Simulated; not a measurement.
Runs of the program on MgS. Symmetry: F-43m, No. 216, cubic system. Conventional cell: a = 5.666 Å, b = 5.666 Å, c = 5.666 Å, α = 90.00°, β = 90.00°, γ = 90.00°. S (site symmetry -43m) is surrounded by 4 Mg at 2.45 Å. Mg (site symmetry -43m) is surrounded by 4 S at 2.45 Å. The cell comes from a database or a generator and needn't be the stable form of this composition.

```tsv
task	level	cell	gap on the mesh (eV)	pressure (GPa)	V0 of scaled cells (Å³/atom)	relaxed volume (Å³/atom)	B0 (GPa)
relaxation of cell and atoms	BLYP	relaxed	(a)	0.0	-	23.71	-
relaxation of cell and atoms	revPBE	relaxed	3.42	0.0	-	23.65	-
relaxation of cell and atoms	PBEsol	relaxed	3.32	0.0	-	22.56	-
relaxation of cell and atoms	RPBE	relaxed	3.44	0.0	-	23.82	-
relaxation of cell and atoms	RPBE+D3(BJ)	relaxed	(c)	0.0	-	20.63	-
equation of state	LDA	as given	-	-	21.89	-	62
relaxation of cell and atoms	LDA	relaxed	3.37	0.0	-	21.87	-
equation of state	r2SCAN	as given	-	-	22.68	-	(b)
relaxation of cell and atoms	RPBE+D4	relaxed	3.76	0.0	-	22.29	-
```

Alike in all rows: potentials or basis all-electron LAPW, scalar-relativistic; no spin polarisation; k mesh 8 × 8 × 8; smearing fermi-dirac 0.05 eV; basis error allowed 0.001 eV/atom.

Q: Estimate the missing entries.

A: (a) 3.36; (b) 60; (c) 3.95.

A k mesh can miss the band edges.

Runs at the PBE level aren't shown here.

Timing: 9 timed runs behind this (inputs of 2 atoms) took 3.7 s to 2.2 min of wall time each (median 4.2 s), on one thread of AMD EPYC 9R45 (Zen 5) or Intel Xeon at 2.5 GHz (Skylake/Cascade Lake). Of these: LDA cell relaxation, 3.7 s; revPBE cell relaxation, 4.1 s; RPBE cell relaxation, 4.7 s; r2SCAN equation of state, 2.2 min. Each time covers all that its run computed. The hosts were shared with other jobs. The program was a development build.
